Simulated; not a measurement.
## YNiC$_{2}$: do energies and stresses tell the same story?

Computed with DFT PBEsol, scalar-relativistic, plane waves, PAW.

Cutoff 420 eV; k points 12×12×12 on the computed 4-atom cell (Γ-centred); Gaussian smearing, width 0.10 eV; no spin polarisation.

Relaxed cell: Amm2, a = 3.558 Å, b = 4.480 Å, c = 5.927 Å, α = 90.00°, β = 90.00°, γ = 90.00°, 4 atoms in the primitive cell. Whether it is the stable form of this composition wasn't checked.

Energies at zero smearing and pressures from the stress tensor, at volumes with shape and atoms relaxed:
| V (Å³/atom) | E − E(first) (meV/atom) | P (GPa) |
| --- | --- | --- |
| 11.103 | 0.00 | 11.35 |
| 11.458 | -18.11 | 5.23 |
| 11.812 | -23.69 | 0.00 |
| 12.166 | -18.61 | -4.45 |
| 12.521 | -4.45 | -8.24 |

Check P = −dE/dV between neighbouring volumes, and get the bulk modulus from the pressures alone.

With 1 eV/Å³ = 160.2 GPa:
| middle V (Å³/atom) | −ΔE/ΔV (GPa) | mean P (GPa) |
| --- | --- | --- |
| 11.280 | 8.187 | 8.290 |
| 11.635 | 2.525 | 2.613 |
| 11.989 | -2.299 | -2.228 |
| 12.344 | -6.402 | -6.345 |

The two differ by 0.10 GPa at most. The mean of two end pressures misses the average over a step by about ΔV² P″/12, up to 0.08 GPa here; with that taken off 0.02 GPa remains. Around V = 11.812 Å³/atom, the two neighbours give B = −V ΔP/ΔV = 11.812 × 9.68 / 0.709 = 161.4 GPa, against B0 = 160.4 GPa from the Birch–Murnaghan fit of the energies.

A ferromagnetic start lost its moments in a first run, so spin was left out; other magnetic orders weren't tried.

Wall time of the runs with 4 atoms in the input, where recorded: PBEsol single point, 5.7 min; PBEsol fixed-volume relaxation (3 runs), 5.7 to 7.7 min each; PBEsol cell relaxation, 11 min. They ran on one thread of Intel Xeon at 2.5 GHz (Skylake/Cascade Lake). Launch command: `dft run input.yaml --threads 1 --pin off --max-ram 2560MiB --backend cpu --events-out ev --progress --plain --runs-dir out`. This isn't a like-for-like benchmark. The hosts were shared, and the program was a development build.
